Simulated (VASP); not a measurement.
Set up this calculation in VASP 6.6.1, as the native input.

* Task: single point
* Functional: PBE
* Potentials or basis: VASP PAW PBE potentials, release 64 (Mg, Cr_pv, O)
* Cutoff: 520 eV
* k mesh: 7 × 7 × 7
* Occupations: fermi-dirac, width 0.1 eV
* Spin: no spin polarisation
* Dipole correction: no
* Further INCAR settings: ALGO = Fast; EDIFF = 1e-06; NBANDS = 63

The structure of MgCr2O4 lies in POSCAR:

```
MgCr2O4
1.0
    0.0000000000      4.2183220000      4.2183220000
    4.2183220000      0.0000000000      4.2183220000
    4.2183220000      4.2183220000      0.0000000000
Mg Cr O
2 4 8
Direct
    0.1250000000      0.1250000000      0.1250000000
    0.8750000000      0.8750000000      0.8750000000
    0.5000000000      0.5000000000      0.5000000000
    0.0000000000      0.5000000000      0.5000000000
    0.5000000000      0.5000000000      0.0000000000
    0.5000000000      0.0000000000      0.5000000000
    0.2615000000      0.2615000000      0.2615000000
    0.2845000000      0.7385000000      0.7385000000
    0.2615000000      0.2615000000      0.7155000000
    0.7385000000      0.2845000000      0.7385000000
    0.7155000000      0.2615000000      0.2615000000
    0.7385000000      0.7385000000      0.7385000000
    0.2615000000      0.7155000000      0.2615000000
    0.7385000000      0.7385000000      0.2845000000
```

These files were run (other wordings do the same):

INCAR

```
ALGO = Fast
EDIFF = 1E-6
ENCUT = 520
GGA = PE
ISIF = 2
ISMEAR = -1
LASPH = True
LCHARG = False
LREAL = False
LWAVE = False
NBANDS = 63
NELM = 60
PREC = Accurate
SIGMA = 0.1
```

KPOINTS

```
k-points
0
Gamma
  7 7 7
```

Potentials or basis: VASP PAW PBE potentials, release 64 (Mg, Cr_pv, O).

Run with:

```console
$ cat potpaw_PBE.64/Mg/POTCAR potpaw_PBE.64/Cr_pv/POTCAR potpaw_PBE.64/O/POTCAR > POTCAR
$ mpirun -np 1 vasp_std > vasp.out
```

Results of the run:

```yaml
Pressure: -9.3 GPa
Largest_force: 0.405 eV/Å
Band_gap_on_the_k_mesh: none (metal or under the smearing width)
```

Caveat: the run has no spin polarisation; semilocal functionals often make such compounds metallic where correlation or magnetic order opens a gap, which also shifts bond lengths.

Run time: 5.1 min on 1 thread of AMD EPYC 9R45 (Zen 5) (shared host), peak memory 0.37 GiB.
